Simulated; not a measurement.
# Does relaxation matter for the field gradients of HgF2 with Al replacing Hg?

Start: a supercell of HgF2 (fluorite type, Fm-3m) built from a structure deposited in the COD, with all atoms left at the host's positions.

Space group Fm-3m (No. 225); a = 11.0800 Å.

```
site  Wyckoff  site symmetry       x       y       z
  Al       4a           m-3m  0.0000  0.0000  0.0000
 Hg2      24d           m.mm  0.2500  0.2500  0.0000
 Hg8       4b           m-3m  0.5000  0.5000  0.5000
  F9      32f            .3m  0.1250  0.1250  0.1250
 F12      32f            .3m  0.6250  0.3750  0.3750
```

One atom of each set is listed; the run and its k-mesh use a cell of 24 atoms with edges of 7.83, 7.83, 7.83 Å.

Method: Kohn–Sham DFT, PBE, plane waves and PAW, scalar-relativistic, 420 eV cutoff, Γ-centred 3×3×3 k-points, Fermi–Dirac smearing 0.01 eV, cell charge +1.

The largest force at the start is 2.0 eV/Å. Relaxing the ions at fixed cell moves them by 0.306 Å at most (atom 10, F) and 0.179 Å rms.

```csv
site,moved (Å),first shell before,first shell after,V_zz before (10²¹ V/m²),η before
Al,0.000,8 F at 2.40 Å,8 F at 2.09 Å,0.00,–
Hg2,0.000,8 F at 2.40 Å,8 F at 2.38–2.52 Å,-2.00,0.46
F9,0.306,"1 Al at 2.40 Å, 3 Hg at 2.40 Å","1 Al at 2.09 Å, 3 Hg at 2.52 Å",4.53,0.00
F12,0.055,4 Hg at 2.40 Å,4 Hg at 2.38–2.45 Å,-0.39,0.00
```

**Question.** How do the gradients change?

**Answer.** 

```tsv
site	V_zz after	η after	change of V_zz
Al	0.00	–	0.00
Hg2	-4.65	0.20	-2.65
F9	5.51	0.00	+0.98
F12	-0.62	0.00	-0.23
```

The largest change of V_zz is on Hg2, from -2.00 to -4.65. In per cent, |V_zz| changes by +132 on Hg, +22 on F (all sites that start above 0.5). On Hg2 V_xx and V_yy change places (or their axes turn by over 50°), so the two values of η hide a larger change. Other sites without a gradient aren't listed.

The defect repeats with the cell of 24 atoms, so it feels its images: sites between two images don't show the values beside a lone defect, and zeros or small values of η there can come from the images' arrangement. A uniform background compensates the cell's charge. Spin–orbit coupling is left out, which by the program's warning shifts gradients at and beside heavy atoms such as Hg by some per cent, and by up to a factor of two.
Before: With a gap of 0.6 eV on this mesh, small gradients can still move by 0.1 × 10²¹ V/m² or more as the k-mesh gets denser. The neighbours have not yet relaxed around the defect (largest force 2.0 eV/Å), so a real crystal will differ.
After: The relaxation keeps the site symmetry m-3m of the start, so the impurity can't leave its site; a start off the site could end lower. With a gap of 0.9 eV on this mesh, small gradients can still move by 0.1 × 10²¹ V/m² or more as the k-mesh gets denser.

Of two timed runs behind this (inputs of 24 atoms), the shorter took 27 s of wall time and the longer 69 s, on one thread of Intel Xeon Platinum 8375C (Ice Lake). Launch command: `dft run input.yaml --threads 1 --pin off --max-ram 3072MiB --backend cpu --events-out ev --progress --plain --runs-dir out`. The machines were shared, and the program was a development build.
